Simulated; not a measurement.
# Fe$_{2}$C: computed properties

Level of theory: DFT PBEsol, scalar-relativistic, plane waves, PAW.

Settings: cutoff 420 eV, Γ-centred mesh 8×8×12 on the computed 6-atom cell, Gaussian smearing of 0.10 eV; collinear spin from starting moments 1.57 1.57 1.57 1.57 0 0 μB.

The structure is relaxed at this level of theory with its symmetry kept. Whether it is the stable form of this composition wasn't checked.

```cif
data_structure
_symmetry_space_group_name_H-M 'Pnnm'
_symmetry_Int_Tables_number 58
_cell_length_a 4.2410
_cell_length_b 4.5968
_cell_length_c 2.7855
_cell_angle_alpha 90.000
_cell_angle_beta 90.000
_cell_angle_gamma 90.000
_cell_volume 54.30
loop_
_atom_site_label
_atom_site_type_symbol
_atom_site_symmetry_multiplicity
_atom_site_Wyckoff_symbol
_atom_site_fract_x
_atom_site_fract_y
_atom_site_fract_z
_atom_site_occupancy
Fe1 Fe 4 g 0.24803 0.65286 0.00000 1
C1 C 2 a 0.00000 0.00000 0.00000 1
```

Question: Formation energy from the elements' standard states (uncorrected)?

Answer: -0.036 eV/atom.

Question: Density of states at the Fermi level?

Answer: 4.59 states/eV per cell.

Question: Löwdin character within 0.5 eV of the Fermi level?

Answer: Fe 3d 91 %.

Question: Bulk modulus?

Answer: 251 GPa.

Question: Its pressure derivative?

Answer: 5.1.

Question: Total moment?

Answer: 5.89 μB per cell.

Question: Site moments (μB; atoms counted from 1 over the whole cell)?

Answer: Fe (atom 1) 1.43, Fe (atom 2) 1.43, Fe (atom 3) 1.43, Fe (atom 4) 1.43, C (atom 5) -0.10, C (atom 6) -0.10.

Only this magnetic start was tried.

Cost: 9 runs of about 80 core-minutes in all, on Intel Xeon Processor @ 2.50GHz (Skylake/Cascade Lake) (shared hosts).